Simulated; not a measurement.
## Mn vacancy in YbMn2As2, calculated

Level of theory: PBEsol, collinear spin, scalar-relativistic; plane waves to 420 eV (PAW set soft_2), k-mesh 3×3×3.

The relaxed host crystal (no gap at this level of theory):

```cif
data_structure
_symmetry_space_group_name_H-M 'P 1'
_symmetry_Int_Tables_number 1
_cell_length_a 3.8741
_cell_length_b 3.8741
_cell_length_c 6.6823
_cell_angle_alpha 90.000
_cell_angle_beta 90.000
_cell_angle_gamma 120.000
_cell_volume 86.86
loop_
_atom_site_label
_atom_site_type_symbol
_atom_site_fract_x
_atom_site_fract_y
_atom_site_fract_z
_atom_site_occupancy
Yb1 Yb 0.00000 0.00000 0.00000 1
Mn1 Mn 0.33333 0.66667 0.61661 1
Mn2 Mn 0.66667 0.33333 0.38339 1
As1 As 0.33333 0.66667 0.26252 1
As2 As 0.66667 0.33333 0.73748 1
```

Supercell of 20 atoms, rows of the matrix [[0,0,-1],[0,2,0],[2,0,0]] times the cell vectors; Mn vacancy at (0.333, 0.667, 0.617) in fractions of the cell above. Atoms are relaxed at the host's cell, from a start shaken by 0.05 Å near the defect. The cell loses 1 of its 8 Mn, so this is a heavily defective crystal.

Problem. How does the lattice relax around the defect?

Solution. Distances from the empty Mn site (Å), by shell of the perfect crystal:

| shell | perfect crystal | relaxed, charge 0 |
| --- | --- | --- |
| 4 As | 2.38 | 2.33 (2.29 to 2.34) |
| 3 Mn | 2.73 | 2.76 |

```tsv
charge	moment of the cell (μB)	gap of the cell on the mesh (eV)
0	15.84	0.00
```

At charge 0 the unpaired electrons sit on atoms with moments (μB): 7 Mn of 2.00 to 2.44.

Formation energy of the neutral defect: 0.61 eV, taking atoms from and to the elements' standard states (no corrections for gases), so it belongs to those chemical potentials alone.

Caveats: 4f shell without a U, which puts 4f levels too near the Fermi level; open f or d shells may hold a state above the lowest; small supercell, so energies and levels can be off by tenths of an eV; one random start near the defect, so other minima are possible.

Wall time of the runs, where recorded: PBEsol cell relaxation (2 runs, 5 atoms), 18 to 21 s each; PBEsol single point (20 atoms), 23 s; PBEsol relaxation (19 atoms), 4.3 min. They ran on 8 threads of Intel Xeon 6975P-C (Granite Rapids). Launch command: `dft run input.yaml --threads 8 --pin off --max-ram 14336MiB --backend cpu --events-out ev --progress --plain --runs-dir out`. Each time covers all that its run computed. The machines were shared, and the program was a development build.
